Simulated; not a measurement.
Clean, relaxed (100) surface of ZrO2, space group Fm-3m (No. 225) (top face towards +c; atoms held fixed, by place in the list: 1, 2, 3, 4, 5):

```
CELL_PARAMETERS angstrom
3.59877 0.00000 0.00000
0.00000 3.59877 0.00000
0.00000 0.00000 23.36179
ATOMIC_POSITIONS crystal
O 0.50000 0.00000 0.36384
O 0.00000 0.50000 0.36384
Zr 0.50000 0.50000 0.41831
O 0.00000 0.50000 0.47277
O 0.50000 0.00000 0.47277
Zr 0.00000 0.00000 0.51944
O 0.50000 0.00000 0.58342
O 0.00000 0.50000 0.58342
Zr 0.50000 0.50000 0.62581
```

All numbers below come from DFT r2SCAN, scalar-relativistic, plane waves, PAW. Cutoff 500 eV; k points 7×7×1 on the computed 9-atom cell (Γ-centred); Gaussian smearing, width 0.05 eV; no spin polarisation. A dipole correction removes the field between periodic images along c.

With the adsorbate the run is spin-polarised, so any moments that the slab's own atoms take up count into E_ads.

Si (atom) is adsorbed on the top face, one adsorbate per 13.0 Å², and relaxed from 2 starting sites (fractions of a and b). The adsorption energy is E(slab + adsorbate) − E(slab) − E(free adsorbate, spin-polarised where open-shell). Heights count from the highest slab atom after relaxation. Δφ is the top face's. Δp counts per cell along +c. Bonded neighbours lie within 1.25 times the sum of covalent radii (1.35 for H) and, on that scale, within 12 % of the closest. With the adsorbate the cell is lengthened along c to keep the vacuum.

| start | ends at | E_ads (eV) | height (Å) | shortest contact | Δφ (eV) | Δp (e·Å) |
| --- | --- | --- | --- | --- | --- | --- |
| top (Zr) at (0.50, 0.50) | (0.50, 0.50), 1 bonded neighbour (Zr) | -4.18 | 2.65 | Si–Zr 2.65 Å | +1.00 | -0.078 |
| hollow (O-O) at (0.75, 0.75) | (0.00, 0.00), 4 bonded neighbours (Zr) | -4.92 | 1.78 | Si–Zr 3.10 Å | +0.07 | -0.010 |

Among the sites tried, the lowest end comes from the hollow (O-O) at (0.75, 0.75) start; other sites may lie lower.

Each end is the local minimum or symmetric point that its start leads to. This ideal cut is polar: the work functions of its two faces differ by 4.8 eV. Real polar faces reconstruct or get covered, and then bind electron donors or acceptors far more weakly. The slab is only 6.4 Å thick, so the energies aren't converged with thickness.

The ends differ in their magnetic moment (1.7, -0.6 μB a cell), so part of the order can come from the spin state that each run reached.

The state reached may not be the lowest one.

The reference crystal is the fluorite-type form of ZrO2, which isn't its usual structure.

Wall times, where recorded: r2SCAN cell relaxation (3 atoms), 12 s on one thread; r2SCAN relaxation (3 runs, 9 to 10 atoms), 2.1 to 19 min each on 2 threads; r2SCAN single point, 18 min on 8 threads. They ran on Arm Neoverse V1 or Arm Neoverse V2 (where recorded). Launch command of the longest: `dft run input.yaml --threads 2 --pin off --max-ram 5120MiB --backend cpu --events-out ev --progress --plain --runs-dir out`. Each time covers all that its run computed. Some hosts were shared with other jobs. The program was a development build.
